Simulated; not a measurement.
# HfS2 (P-3m1): further runs

One crystal, HfS2, is run at these levels: PBEsol, r2SCAN, PBE; tasks: elastic constants, band structure.

All numbers are computed with an electronic-structure code; they aren't measurements. Logs are shortened: lines on timing, memory, paths and dates and some standing lists are left out, and cuts for length are marked.

**What was measured.**

From “Stress-Tuned Optical Transitions in Layered 1T-MX2 (M=Hf, Zr, Sn; X=S, Se) Crystals”, 2022, pmc:9565717, for a bulk crystal of HfS2: band gap 1.96 eV (indirect).

How close the calculation comes is told below.

## 1. The structure

It takes space group P-3m1 (No. 164, trigonal). The conventional cell has a = 3.640 Å, b = 3.640 Å, c = 6.056 Å, α = 90.00°, β = 90.00°, γ = 120.00°. Around Hf (site symmetry -3m) lie 6 S at 2.54 Å. S (site symmetry 3m) has 3 Hf at 2.54 Å as nearest neighbours.

The cell is a database's computed one.

## 2. Elastic constants, PBEsol

The input, input.yaml:

```yaml
crystal:
  lattice:
    - [3.63966418, 0.0, 0.0]
    - [-1.81983209, 3.1520416411, 0.0]
    - [0.0, 0.0, 6.05556247]
  atoms:
    - { symbol: Hf, position: [0.0, 0.0, 0.0] }
    - { symbol: S, position: [0.3333333333, 0.6666666667, 0.23604795] }
    - { symbol: S, position: [0.6666666667, 0.3333333333, 0.76395205] }
hamiltonian:
  xc: pbesol
  pseudopotentials: { kind: paw }
kpoints:
  mp_grid: { grid: [7, 7, 4] }
scf:
  occupations: { method: fixed }
output:
  forces: true
  stress: true
elastic:
  mode: relaxed_ion
  stencil: two_point
```

Potentials or basis: built-in PAW.

Run with:

```bash
> dft run input.yaml --threads 2 --pin off --max-ram 5120MiB --backend cpu --events-out ev --progress --plain --runs-dir out
```

Output:

```text
Warning: RAYON_NUM_THREADS=2 ignored (pool sized by the plan → 2); use --threads N
Engine: dft, x86_64-unknown-linux-gnu
Pseudopotentials: kind: paw
Pseudopotential: Hf, paw, valence charge 26, recommended cutoff 420 eV (normal), Hf.paw
Pseudopotential: S, paw, valence charge 6, recommended cutoff 420 eV (normal), S.paw
Functional definition: PBEsol
  exchange = pbesol_x
  correlation = pbesol_c
Crystal: 3 atoms, lattice volume = 69.472 Å³
Basis set: ecut = 420 eV, 1317 PW (Γ), exchange–correlation on 50×50×90 points (8 copies of the dense FFT grid, shifted against one another)
Bands: 23, of which v1, the nominal top of the filled ones, is band 19 counted from 1 (18 counted from 0)
Symmetry: 12 space group operations
Space group: P-3m1 (ITA 164), of the structure as read, at distance tolerance 4.1e-5 Å
k-points: 28 of 196
Non-local potential: Hf, projectors of the file, l = 0: 3, l = 1: 2, l = 2: 2, l = 3: 3
Non-local potential: S, projectors of the file, l = 0: 2, l = 1: 2, l = 2: 2
PAW form: soft (Blöchl's): semilocal exchange-correlation on the pseudo side does not see the compensation charge
PAW frozen core: Hf, regenerated for the run's functional, and the local potential with it (the file was generated under x = pbe(κ = 0.804, μ = 0.2195149727645171), c = pbe(β = 0.06672455060314922))
PAW frozen core: S, regenerated for the run's functional, and the local potential with it (the file was generated under x = pbe(κ = 0.804, μ = 0.2195149727645171), c = pbe(β = 0.06672455060314922))
PAW one-centre angular grid: Hf, 590 points (default); XC on 64 Gauss nodes
PAW one-centre angular grid: S, 110 points (default); XC on 64 Gauss nodes
Initial density: superposition of atomic densities (neutral atoms: chi_scale 0, normalization atom), corrected by the library's trained network
Initial wavefunctions: pseudopotential atomic-orbital guess
Functional: x = pbesol(κ = 0.804, μ = 0.12345679012345678), c = pbesol(β = 0.046)
SCF iter   1: F=—  HF=-17372.565461 eV  |F-HF|=—  |Δ(HF+E_count)|=         —  Δρ=5.31e-3  dr2=4.06e-2  ethr=1.77e-3  ⟨swp⟩=5.0  Hψ=2439  notcnv=0  defer=52
preconditioner: auto → Resta (q_TF=auto, 2.467 Å⁻¹)  ε∞=5.4  [insulator: Δε(μ)=1.041 eV  Ē_g=11.630 eV  n_scr=22 (ndim 8)  ℏωp=24.4 eV  f_vac=0.109  ε∞_Penn≈5.4]
SCF iter   2: F=—  HF=-17372.557178 eV  |F-HF|=—  |Δ(HF+E_count)|=   8.28e-3  Δρ=1.62e-3  dr2=2.08e-3  ethr=1.07e-4  ⟨swp⟩=2.0  Hψ=1030  notcnv=0  defer=56
SCF iter   3: F=—  HF=-17372.557121 eV  |F-HF|=—  |Δ(HF+E_count)|=   5.73e-5  Δρ=6.71e-4  dr2=2.93e-4  ethr=5.48e-6  ⟨swp⟩=2.0  Hψ=1115  notcnv=0  defer=56
SCF iter   4: F=—  HF=-17372.557169 eV  |F-HF|=—  |Δ(HF+E_count)|=   4.81e-5  Δρ=3.55e-4  dr2=1.13e-4  ethr=7.72e-7  ⟨swp⟩=2.1  Hψ=1090  notcnv=0  defer=36
SCF iter   5: F=—  HF=-17372.557217 eV  |F-HF|=—  |Δ(HF+E_count)|=   4.81e-5  Δρ=8.41e-5  dr2=7.99e-6  ethr=2.98e-7  ⟨swp⟩=2.9  Hψ=1103  notcnv=0  defer=9
SCF iter   6: F=—  HF=-17372.557217 eV  |F-HF|=—  |Δ(HF+E_count)|=   8.39e-7  Δρ=2.35e-5  dr2=6.78e-7  ethr=2.10e-8  ⟨swp⟩=2.0  Hψ=1176  notcnv=0
SCF iter   7: F=—  HF=-17372.557219 eV  |F-HF|=—  |Δ(HF+E_count)|=   1.91e-6  Δρ=6.16e-6  dr2=3.95e-8  ethr=1.78e-9  ⟨swp⟩=2.0  Hψ=973  notcnv=0
SCF iter   8: F=—  HF=-17372.557219 eV  |F-HF|=—  |Δ(HF+E_count)|=   6.32e-8  Δρ=2.79e-6  dr2=7.74e-9  ethr=1.04e-10  ⟨swp⟩=2.0  Hψ=1160  notcnv=0
SCF iter   9: F=—  HF=-17372.557219 eV  |F-HF|=—  |Δ(HF+E_count)|=   1.11e-8  Δρ=1.16e-6  dr2=7.98e-10  ethr=2.04e-11  ⟨swp⟩=2.0  Hψ=1064  notcnv=0
SCF iter  10: F=—  HF=-17372.557219 eV  |F-HF|=—  |Δ(HF+E_count)|=  3.82e-10  Δρ=2.59e-7  dr2=6.46e-11  ethr=2.10e-12  ⟨swp⟩=2.1  Hψ=856  notcnv=0
SCF iter  11: F=—  HF=-17372.557219 eV  |F-HF|=—  |Δ(HF+E_count)|=  1.82e-11  Δρ=9.85e-8  dr2=1.30e-11  ethr=1.70e-13 (applied; sched 1.00e-12)  ⟨swp⟩=2.0  Hψ=1064  notcnv=0
SCF iter  12: F=—  HF=-17372.557219 eV  |F-HF|=—  |Δ(HF+E_count)|=  1.09e-11  Δρ=1.83e-8  dr2=1.96e-13  ethr=3.42e-14 (applied; sched 1.00e-12)  ⟨swp⟩=2.1  Hψ=1022  notcnv=0
SCF iter  13: F=-17372.557219 eV  HF=-17372.557219 eV  |F-HF|=1.09e-11  |Δ(HF+E_count)|=  3.64e-12  Δρ=6.85e-9  dr2=3.08e-14  ethr=1.00e-12  ⟨swp⟩=5.6  Hψ=2715  notcnv=0
SCF 1 converged in 13 iterations: F = -17372.557219 eV  dr2 = 3.08e-14
relax step   1: F+E_penalty+E_count = -17372.55721859 eV  Δ(F+E_penalty+E_count) = +0.000e0 eV  max|allowed force component| = 1.639e-2 eV/Å  Δτ_max = 0.0000 Å  (13 SCF iters, accepted)
Initial density: handed on by an earlier stage of this run
Initial wavefunctions: pseudopotential atomic-orbital guess (no wavefunctions were taken with the density)
iter 1 solved again at ethr=8.45e-5 eV; its pass at ethr=3.10e-3 eV (dr2=3.21e-2 eV) is discarded
SCF iter   1: F=—  HF=-17372.565564 eV  |F-HF|=—  |Δ(HF+E_count)|=         —  Δρ=3.38e-3  dr2=3.56e-2  ethr=8.45e-5  ⟨swp⟩=2.0  Hψ=3306  notcnv=0  defer=54
preconditioner: auto → Resta (q_TF=auto, 2.467 Å⁻¹)  ε∞=5.4  [insulator: Δε(μ)=1.108 eV  Ē_g=11.654 eV  n_scr=22 (ndim 8)  ℏωp=24.4 eV  f_vac=0.103  ε∞_Penn≈5.4]
SCF iter   2: F=—  HF=-17372.558364 eV  |F-HF|=—  |Δ(HF+E_count)|=   7.20e-3  Δρ=1.13e-3  dr2=3.86e-3  ethr=8.45e-5  ⟨swp⟩=2.0  Hψ=862  notcnv=0  defer=56
SCF iter   3: F=—  HF=-17372.557348 eV  |F-HF|=—  |Δ(HF+E_count)|=   1.02e-3  Δρ=3.64e-4  dr2=3.38e-4  ethr=1.01e-5  ⟨swp⟩=2.0  Hψ=1063  notcnv=0  defer=56
SCF iter   4: F=—  HF=-17372.557231 eV  |F-HF|=—  |Δ(HF+E_count)|=   1.16e-4  Δρ=2.28e-4  dr2=6.96e-5  ethr=8.88e-7  ⟨swp⟩=2.0  Hψ=1053  notcnv=0  defer=36
SCF iter   5: F=—  HF=-17372.557203 eV  |F-HF|=—  |Δ(HF+E_count)|=   2.79e-5  Δρ=1.04e-4  dr2=1.21e-5  ethr=1.83e-7  ⟨swp⟩=2.0  Hψ=1052  notcnv=0
SCF iter   6: F=—  HF=-17372.557212 eV  |F-HF|=—  |Δ(HF+E_count)|=   8.57e-6  Δρ=2.86e-5  dr2=5.23e-7  ethr=3.19e-8  ⟨swp⟩=2.0  Hψ=929  notcnv=0
SCF iter   7: F=—  HF=-17372.557216 eV  |F-HF|=—  |Δ(HF+E_count)|=   3.82e-6  Δρ=5.79e-6  dr2=2.56e-8  ethr=1.38e-9  ⟨swp⟩=2.0  Hψ=1062  notcnv=0
[... 342 lines left out ...]
SCF 30 converged in 6 iterations: F = -17372.557241 eV  dr2 = 8.80e-14
SCF converged after 10 iterations
Free energy (F): -17372.557242 eV
Harris-Foulkes:  -17372.557242 eV  (|F-HF|=3.64e-12)
Internal energy: -17372.557242 eV  (E = F + TS)
E sigma→0 (E₀):  -17372.557242 eV
Fermi energy:    8.333039 eV
--- Per-component energies (eV) ---
  E_band       = -232.673035
  E_kinetic    = 633.784767
  E_local      = -8478.021948  (includes V_loc(G=0)·N_el)
  E_nonlocal   = -1180.948054
  E_hartree    = 3910.120507
  E_xc         = -489.249493
  E_vxc        = -439.759662  (∫ρ·V_xc dr)
  E_paw        = -7974.684383  (= ΣΔE_a)
  E_vpaw       = 1412.030848  (= ΣTr[D̂ρ^β])
  E_aug_tail   = 0.000002  (compensation charges beyond the density's cutoff)
  E_ewald      = -3794.933630
  E_core_change = 1.374990  (= ΣΔE_core)
  E_smearing   = -0.000000  (= −TS)
  E_closure    = 0.000000  (closes the sum)
  Σ components = -17372.557242   (vs F -17372.557242, Δ=0.00e0)
--- Forces (eV/Å), atoms counted from 1 ---
  atom   1  Hf     0.00000000     0.00000000     0.00000000
  atom   2  S      0.00000000    -0.00000000    -0.00001043
  atom   3  S      0.00000000     0.00000000     0.00001043
  max |Σ_I F_I| component: 9.25e-18 eV/Å
--- Stress (GPa, compression-positive) ---
       -1.926500      -0.000000       0.000000
        0.000000      -1.926500       0.000000
        0.000000       0.000000      -0.263740
  P = ⅓ Tr σ = -1.3722 GPa (-13.722 kbar)
--- Band table (eV; the first three rows and the last of 28) ---
  k-point 0: bands = ["-53.5702", "-22.2661", "-22.1515", "-22.1515", "-4.6756", "-3.7077", "-3.5372", "-3.5169", "-3.5169", "-3.5094", "-3.5094", "-3.4948", "-2.8003", "3.7335", "5.5523", "5.5523", "8.2813", "8.3143", "8.3143", "10.2808", "10.2808", "10.9648", "13.6746"]
  k-point 1: bands = ["-53.5702", "-22.2661", "-22.1515", "-22.1515", "-4.6023", "-3.7307", "-3.5372", "-3.5169", "-3.5169", "-3.5094", "-3.5094", "-3.4948", "-2.9131", "4.1127", "5.5650", "5.5650", "7.5200", "8.2691", "8.2691", "10.2657", "10.2657", "11.1366", "14.0467"]
  k-point 2: bands = ["-53.5702", "-22.2662", "-22.1515", "-22.1515", "-4.5150", "-3.7662", "-3.5372", "-3.5169", "-3.5169", "-3.5093", "-3.5093", "-3.4948", "-3.0247", "4.6446", "5.5780", "5.5780", "6.7118", "8.2246", "8.2246", "10.2503", "10.2503", "11.2165", "14.2132"]
  k-point 27: bands = ["-53.5633", "-22.3060", "-22.2556", "-22.2247", "-3.6334", "-3.6042", "-3.5259", "-3.5208", "-3.5179", "-3.5157", "-3.5000", "-3.0825", "-2.9588", "4.2454", "4.6554", "5.2311", "6.1179", "6.5500", "6.8107", "10.9268", "11.3975", "12.1649", "13.9331"]
--- Elastic constants: 3 strain directions × 2 members + reference (group order 12) ---
  dense FFT box of the reference and of every strained cell: 25×25×45
  strains applied: 11, 33, 23; error gains: componentwise 1.00 (the most a stress slope's error grows in a printed constant), spectral 1.41 (1 for all six strains in a standard setting)
  reference relaxed by the batch: 3 steps; max|allowed force component| 1.64e-2 eV/Å at the deck's positions, 1.04e-5 at the last accepted step, 1.04e-5 by the solve of record
  largest displacement 1.4e-3 Å; the constants are those of the deck's cell at these positions:
  atoms:
    - { symbol: Hf, position: [-5.7302623884643265e-37, -1.6972508647405105e-36, 4.915062943872099e-37] }
    - { symbol: S, position: [0.3333333333333333, 0.6666666666666666, 0.23581656937242151] }
    - { symbol: S, position: [0.6666666666666666, 0.3333333333333333, 0.7641834306275785] }
  C = ∂σ_k/∂η_j (tension-positive GPa; Voigt order 11 22 33 23 13 12):
       127.533     19.751     -1.445     -0.683     -0.000     -0.000
        19.751    127.533     -1.445      0.683      0.000     -0.000
         0.211      0.211      8.620     -0.000     -0.000      0.000
        -0.681      0.681     -0.000      4.381      0.000      0.000
         0.000      0.000     -0.000     -0.000      4.381     -0.681
         0.000     -0.000      0.000      0.000     -0.683     53.891
  reference stress σ⁰ (GPa):      1.926      1.926      0.264     -0.000     -0.000      0.000
  C* (energy form; C + prestress term) asymmetry max|C*_kj − C*_jk| = 7.147e-3 GPa — a small one proves nothing (zero by symmetry where the batch's group is 432, −43m or m−3m); a large one is finite-difference/SCF noise where every solve meets its electron count
  moduli (Voigt/Reuss/Hill, GPa): K = 33.41/7.60/20.51   G = 28.88/7.66/18.27   E = 42.26   ν = 0.157
  mechanically stable: yes (min eigenvalue of sym C = 4.37 GPa)
  strain η (Voigt 11):  stress-route row diagonal C_11 = 127.53 GPa, energy-path curvature d²(F+E_count+ΔE)/dδ²/Ω₀ = 127.61 GPa
         δ    σ_11 (GPa)             F (eV)   n_scf  n_hpsi   n_pw
    -2.000e-3       1.6699      -17372.5588059       6   20046   1374   relax 4 steps, max|allowed force component| 1.17e-5 eV/Å
     2.000e-3       2.1801      -17372.5554656       8   21619   1382   relax 3 steps, max|allowed force component| 9.15e-7 eV/Å
  strain η (Voigt 33):  stress-route row diagonal C_33 = 8.62 GPa, energy-path curvature d²(F+E_count+ΔE)/dδ²/Ω₀ = 8.67 GPa
         δ    σ_33 (GPa)             F (eV)   n_scf  n_hpsi   n_pw
    -2.000e-3       0.2457      -17372.5574622       6    9395   1374   relax 3 steps, max|allowed force component| 6.26e-8 eV/Å
     2.000e-3       0.2802      -17372.5570065       7    9830   1382   relax 3 steps, max|allowed force component| 8.57e-8 eV/Å
  strain η (Voigt 23):  stress-route row diagonal C_44 = 4.38 GPa, energy-path curvature d²(F+E_count+ΔE)/dδ²/Ω₀ = 3.88 GPa
         δ    σ_23 (GPa)             F (eV)   n_scf  n_hpsi   n_pw
    -2.000e-3      -0.0088      -17372.5572421       6   20115   1379   relax 4 steps, max|allowed force component| 1.36e-6 eV/Å
     2.000e-3       0.0087      -17372.5572414       6   20050   1379   relax 3 steps, max|allowed force component| 5.12e-7 eV/Å
```

Wall time 39 s (2 threads of Intel Xeon Platinum 8488C (Sapphire Rapids), shared host); peak memory 0.49 GiB.

What came out:

```
Free energy            : -17372.5572 eV
Pressure               : -1.4 GPa
Band gap on the k mesh : 1.14 eV, indirect (least direct gap 1.83 eV)
Voigt bulk modulus     : 33 GPa
```

Levels at points of the mesh, in eV from the valence-band top:
```tsv
k point	band 15	band 16	band 17	band 18	band 19	band 20	band 21	band 22	band 23
(0.00, 0.00, 0.00)	-2.78	-2.78	-0.05	-0.02	-0.02	1.95	1.95	2.63	5.34
(0.00, 0.00, -0.50)	-2.76	-2.76	-1.62	-0.11	-0.11	1.92	1.92	2.88	5.88
```

Elastic tensor in Voigt notation (GPa, in the Cartesian axes of the cell as first typed):
```
128  20  -1  -1   0   0
 20 128  -1   1   0   0
  0   0   9   0   0   0
 -1   1   0   4   0   0
  0   0   0   0   4  -1
  0   0   0   0  -1  54
```

Caveat: odd divisions of the mesh miss points on the zone boundary, where band edges often lie, so the gap on the mesh can be too wide; spin-orbit coupling is left out, which moves the levels of the heavy elements; this functional lacks dispersion, which binds the layers, so the pressure and a relaxed spacing across them are unreliable; the PAW data sets come from PBE, with cores solved anew for the run's functional, which leaves a small shift of forces and pressure.

## 3. Band structure, r2SCAN, spin-orbit coupling, no magnetisation

The input, input.yaml:

```yaml
crystal:
  lattice:
    - [3.63966418, 0.0, 0.0]
    - [-1.81983209, 3.1520416411, 0.0]
    - [0.0, 0.0, 6.05556247]
  atoms:
    - { symbol: Hf, position: [0.0, 0.0, 0.0] }
    - { symbol: S, position: [0.3333333333, 0.6666666667, 0.23604795] }
    - { symbol: S, position: [0.6666666667, 0.3333333333, 0.76395205] }
hamiltonian:
  xc: r2scan
  pseudopotentials: { kind: paw_fr }
magnetization:
  noncollinear: true
  spin_orbit: true
kpoints:
  mp_grid: { grid: [8, 8, 5] }
  band_path:
    path:
      - [[0.0, 0.0, 0.0], [0.5, 0.0, 0.0], [0.3333333333, 0.3333333333, 0.0], [0.0, 0.0, 0.0], [0.0, 0.0, 0.5], [0.5, 0.0, 0.5], [0.3333333333, 0.3333333333, 0.5], [0.0, 0.0, 0.5]]
      - [[0.5, 0.0, 0.5], [0.5, 0.0, 0.0]]
      - [[0.3333333333, 0.3333333333, 0.0], [0.3333333333, 0.3333333333, 0.5]]
    npoints: 14
scf:
  occupations: { method: fermi_dirac, width: 0.05 }
  n_extra_bands: 7
output:
  forces: true
  stress: true
  eigenvalues: true
  fatbands: true
  write_density: true
  write_potential: true
  elf: true
  volumetric_format: npy
```

Potentials or basis: built-in PAW.

Run with:

```bash
> dft run input.yaml --threads 2 --pin off --max-ram 5120MiB --backend cpu --events-out ev --progress --plain --runs-dir out
```

Run time: 66 s. Hardware: 2 threads of Intel Xeon Platinum 8488C (Sapphire Rapids), shared host; peak memory 1 GiB.

It converged, with:

* Free energy: -17523.9783 eV
* Pressure: 0.6 GPa
* Largest force: 0.057 eV/Å
* Band gap on the k mesh: 1.52 eV, indirect (least direct gap 2.27 eV)
* Band gap along the path: 1.50 eV, indirect (least direct gap 2.30 eV)

Forces in eV/Å, atoms in the order of the input:
```
Hf   0.000  0.000  0.000
S    0.000  0.000  0.057
S    0.000  0.000 -0.057
```

Levels at the corners of the path, in eV from the valence-band top:
| point | band 36 | band 37 | band 38 | band 39 | band 40 | band 41 |
| --- | --- | --- | --- | --- | --- | --- |
| Γ | -0.03 | 0.00 | 0.00 | 2.30 | 2.30 | 2.34 |
| M | -1.84 | -1.30 | -1.30 | 1.64 | 1.64 | 4.32 |
| K | -2.08 | -1.70 | -1.70 | 2.97 | 2.97 | 3.97 |
| Γ | -0.03 | 0.00 | 0.00 | 2.30 | 2.30 | 2.34 |
| A | -0.23 | -0.09 | -0.09 | 2.29 | 2.29 | 2.31 |
| L | -1.20 | -0.90 | -0.90 | 1.50 | 1.50 | 4.33 |
| H | -1.84 | -1.83 | -1.83 | 3.13 | 3.13 | 3.72 |
| A | -0.23 | -0.09 | -0.09 | 2.29 | 2.29 | 2.31 |
| L | -1.20 | -0.90 | -0.90 | 1.50 | 1.50 | 4.33 |
| M | -1.84 | -1.30 | -1.30 | 1.64 | 1.64 | 4.32 |
| K | -2.08 | -1.70 | -1.70 | 2.97 | 2.97 | 3.97 |
| H | -1.84 | -1.83 | -1.83 | 3.13 | 3.13 | 3.72 |

Caveat: the PAW data sets come from PBE, with cores solved anew for the run's functional, which leaves a small shift of forces and pressure.

## 4. Band structure, PBE

input.yaml, as its differences from that of step 3:

```diff
@@ -10,7 +10,4 @@
 hamiltonian:
-  xc: r2scan
-  pseudopotentials: { kind: paw_fr }
-magnetization:
-  noncollinear: true
-  spin_orbit: true
+  xc: pbe
+  pseudopotentials: { kind: paw, source: jth }
 kpoints:
@@ -30,6 +27,2 @@
   eigenvalues: true
-  fatbands: true
-  write_density: true
-  write_potential: true
-  elf: true
-  volumetric_format: npy
+  fatbands: false
```

Potentials or basis: JTH PAW.

Run with:

```bash
> dft run input.yaml --threads 2 --pin off --max-ram 5120MiB --backend cpu --events-out ev --progress --plain --runs-dir out
```

It took 10 s on 2 threads of Intel Xeon Platinum 8488C (Sapphire Rapids), shared host; peak memory 0.78 GiB.

Results (log left out):

```yaml
Free_energy: -11281.0353 eV
Pressure: 1.5 GPa
Largest_force: 0.166 eV/Å
Band_gap_on_the_k_mesh: 1.22 eV, indirect (least direct gap 1.93 eV)
Band_gap_along_the_path: 1.20 eV, indirect (least direct gap 1.99 eV)
```

Forces in eV/Å, atoms in the order of the input:
```
Hf   0.000  0.000  0.000
S    0.000  0.000  0.166
S    0.000  0.000 -0.166
```

Stress tensor (GPa, compression positive):
```
1.28 0.00 0.00
0.00 1.28 0.00
0.00 0.00 2.09
```

Levels at the corners of the path, in eV from the valence-band top:
```
point  band 10  band 11  band 12  band 13  band 14  band 15
    Γ    -0.06    -0.04    -0.04     2.04     2.04     2.72
    M    -2.37    -1.74    -1.23     1.34     4.08     4.09
    K    -2.02    -2.02    -1.61     2.64     3.76     3.76
    Γ    -0.06    -0.04    -0.04     2.04     2.04     2.72
    A    -1.60    -0.13    -0.13     2.01     2.01     2.97
    L    -2.26    -1.06    -0.90     1.20     4.07     4.13
    H    -2.02    -1.75    -1.75     2.80     3.47     3.47
    A    -1.60    -0.13    -0.13     2.01     2.01     2.97
    L    -2.26    -1.06    -0.90     1.20     4.07     4.13
    M    -2.37    -1.74    -1.23     1.34     4.08     4.09
    K    -2.02    -2.02    -1.61     2.64     3.76     3.76
    H    -2.02    -1.75    -1.75     2.80     3.47     3.47
```

Caveat: spin-orbit coupling is left out, which moves the levels of the heavy elements; this functional lacks dispersion, which binds the layers, so the pressure and a relaxed spacing across them are unreliable.

## 5. The runs side by side

| task | level | potentials or basis | spin | k mesh | cutoff (eV) | smearing | atoms under strain | points for each segment of the path | gap on the mesh (eV) | pressure (GPa) | largest force (eV/Å) |
| --- | --- | --- | --- | --- | --- | --- | --- | --- | --- | --- | --- |
| elastic constants | PBEsol | built-in PAW | off | 7 × 7 × 4 | 420 | fixed | relaxed | - | 1.14 | -1.4 | - |
| band structure | r2SCAN | built-in PAW | SOC, no magnetisation | 8 × 8 × 5 | 500 | fermi-dirac 0.05 eV | - | 14 | 1.52 | 0.6 | 0.06 |
| band structure | PBE | JTH PAW | off | 8 × 8 × 5 | 1230 | fermi-dirac 0.05 eV | - | 14 | 1.22 | 1.5 | 0.17 |

Alike in all rows: cell as given.

Caveats: spin-orbit coupling is left out, which moves the levels of the heavy elements (some runs); this functional lacks dispersion, which binds the layers, so the pressure and a relaxed spacing across them are unreliable (some runs); the PAW data sets come from PBE, with cores solved anew for the run's functional, which leaves a small shift of forces and pressure (some runs); odd divisions of the mesh miss points on the zone boundary, where band edges often lie, so the gap on the mesh can be too wide (some runs).

Absolute energies hang on the potentials; compare differences alone.

## 6. How close it comes

Step 2. The gap isn't set beside the measured one, since this odd mesh misses points on the zone boundary.

Step 3. A measured gap of HfS2 is 1.96 eV (indirect; quoted in “Stress-Tuned Optical Transitions in Layered 1T-MX2 (M=Hf, Zr, Sn; X=S, Se) Crystals”, 2022, pmc:9565717); the calculated 1.50 eV misses it by -0.46 eV. The value is that of r2SCAN, without temperature or zero-point motion. The cell is a database's relaxed one, not the measured one, which moves gaps too.

Step 4. Measured gap of HfS2: 1.96 eV (indirect; quoted in “Stress-Tuned Optical Transitions in Layered 1T-MX2 (M=Hf, Zr, Sn; X=S, Se) Crystals”, 2022, pmc:9565717). This calculation gives 1.20 eV (-0.76 eV). Spin-orbit coupling on Hf is left out. The value is that of PBE, without temperature or zero-point motion. Semilocal functionals fall short of measured gaps as a rule. The cell is a database's relaxed one, not the measured one, which moves gaps too.
